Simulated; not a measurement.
## Lattice dynamics at Γ of AlAgS2 (P3m1)

Perturbation theory with PBEsol in a plane-wave code on the PBEsol cell, ground state and force constants on a 9×9×4 mesh. Spin-unpolarised throughout; all numbers are computed.

It is trigonal, P3m1 (No. 156); conventional cell a = 3.496 Å, c = 6.754 Å, 17.87 Å³ an atom. Al has 6 S at 2.37–2.46 Å; Ag has 4 S at 2.39–2.65 Å; S has 3 Al at 2.37 Å and 1 Ag at 2.39 Å; S has 3 Al at 2.46 Å and 3 Ag at 2.65 Å.

```
Al Ag S
1.0
     3.49560    0.00000    0.00000
    -1.74780    3.02728    0.00000
     0.00000    0.00000    6.75377
Al Ag S
1 1 2
Direct
  0.00000 0.00000 0.00799
  0.33333 0.66667 0.54565
  0.33333 0.66667 0.19187
  0.66667 0.33333 0.79949
```

Optical modes without the longitudinal term:
```tsv
ω (cm⁻¹)	degeneracy	IR intensity, summed over the level ((D/Å)²/amu)
46	2	1.42
178	2	6.57
206	1	0.67
326	2	30.17
342	1	1.61
445	1	7.84
```

All optical modes at Γ are real, from 46 to 445 cm⁻¹ without the longitudinal term; this says nothing of other wave vectors. With the long-range field the highest mode reaches 476 cm⁻¹. By the program's warning the force constants, and with them frequencies and ε⁰, aren't converged on this mesh. Of the real levels 6 are infrared active, the strongest at 326 cm⁻¹.

The clamped-ion dielectric constant comes out as 7.72 along x and y, 8.80 along z. With the ions relaxed, ε⁰ is 24.9 along x and y, 10.9 along z. Born charges, averaged over directions: Al +3.21, Ag +1.07, S -2.43 to -1.85 e.

For comparison, on the r2SCAN cell the mean ε∞ is 6.81 with r2SCAN (ground state on 9×9×4; least gap 2.33 eV), 7.75 with PBE (ground state on 9×9×4; least gap 1.78 eV).

The runs are scalar-relativistic, without spin-orbit coupling.

Cost: 8 timed runs behind this took 5.7 s to 3.3 min of wall time each (median 27 s), on 2 threads (processor not recorded). Among them: PBE band structure (4 atoms), 5.7 s; r2SCAN single point (4 atoms), 8.3 s; PBE relaxation (4 atoms), 17 s; PBEsol relaxation (4 atoms), 19 s; r2SCAN relaxation (4 atoms), 36 s; PBEsol phonon run, 1.8 min. Launch command: `dft run input.yaml --threads 2 --pin off --max-ram 2211MiB --backend cpu --events-out ev --progress --plain --runs-dir out`. Each time covers all that its run computed. The program was a development build.
